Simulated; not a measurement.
Equilibrium volume of AgBr by functional

Space group Fm-3m (No. 225). a = 5.784 Å, b = 5.784 Å, c = 5.784 Å, α = 90.00°, β = 90.00°, γ = 90.00°
```
atom  site  symmetry       x       y       z
  Ag    4a      m-3m  0.0000  0.0000  0.0000
  Br    4b      m-3m  0.5000  0.0000  0.0000
```

The runs use the primitive cell with vectors (0.000, 2.892, 2.892), (2.892, 0.000, 2.892), (2.892, 2.892, 0.000) Å, to which the k mesh refers.

Structure from Materials Project entry mp-23231 (possibly hypothetical), not relaxed further.

All-electron LAPW, scalar-relativistic.

Numerical set-up: a Γ-centred 7×7×7 k mesh, Fermi–Dirac smearing of 0.02 eV, basis error target 1 meV/atom, no spin polarisation.

With r²SCAN, a Birch–Murnaghan fit over five volumes gives V0 = 24.20 Å³/atom, B0 = 45.3 GPa and B0′ = 5.24. At the listed cell (24.19 Å³/atom) the functionals give these pressures:

```tsv
functional	P (GPa)
r²SCAN	0.02
LDA	-5.05
PBEsol	-2.57
PBE	1.23
```

**Question.** Taking the stiffness at this cell, B = B0 + B0′P = 45.4 GPa, to hold for all functionals, estimate each one's zero-pressure volume for this shape.

**Answer.** Murnaghan's form from the cell, V0 = V (1 − B0′P/B)^(−1/B0′), gives PBEsol 23.02, PBE 24.91 Å³/atom, against 24.20 for r²SCAN; in length, PBEsol -1.7 %, PBE +1.0 % from r²SCAN. Each functional's own stiffness differs, by 20 to 30 % at times, and the shifts of volume are uncertain by as much. LDA lies too far from zero pressure for this estimate.

**Question.** A second PBE run at V/V(cell) = 1.04 gives -0.37 GPa. Use both PBE points to improve its estimate.

**Answer.** The mean modulus over that step is −ΔP/Δln V = 41 GPa. A Murnaghan curve with the same B0′ through both points has B0 = 39 GPa and V0 = 24.91 Å³/atom, which confirms the first estimate of 24.91.

Time and hardware: 9 timed runs behind this (inputs of 2 atoms) took 4.5 to 28 s of wall time each (median 13 s), on one thread of Arm Neoverse N1 (where recorded). Launch command of the longest: `dft run input.yaml --threads 1 --pin off --max-ram 2048MiB --backend cpu --events-out ev --progress --plain --runs-dir out`. Some hosts were shared, so the times are rough. The program was a development build.
